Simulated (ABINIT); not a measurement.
**AlRh in ABINIT: the effect of functional**

Crystal: AlRh.

```xyz
2
Lattice="2.9773 0.0000 0.0000 0.0000 2.9773 0.0000 0.0000 0.0000 2.9773" Properties=species:S:1:pos:R:3 pbc="T T T"
Rh    1.4887    1.4887    1.4887
Al    0.0000    0.0000    0.0000
```

The cell comes from a database or a generator and needn't be the stable form of this composition.

Alike in all runs:

```yaml
Program: ABINIT 10.8.3 (patched build)
Task: band structure
Potentials_or_basis: JTH PAW PBE v2.0
Cutoff: 517 eV
k_mesh: 9 × 9 × 9
Occupations: fermi-dirac, width 0.05 eV
Spin: no spin polarisation
```

```tsv
functional	pressure (GPa)
LDA	-4.9
PBEsol	-0.8
BLYP	?
AM05	-1.6
r2SCAN	0.7
SCAN	-3.2
```

Task: What does the run with functional BLYP give?

Result: Pressure 11.9 GPa.

Caveats: the PAW data sets were made with another functional, which shifts forces and pressure a little.

Cost: 6 timed runs behind this (inputs of 2 atoms) took 18 to 78 s of wall time each (median 25 s), on one thread of Arm Neoverse V1. Among them: LDA band structure, 18 s; SCAN band structure, 78 s. This isn't a like-for-like benchmark. The hosts were shared with other jobs.
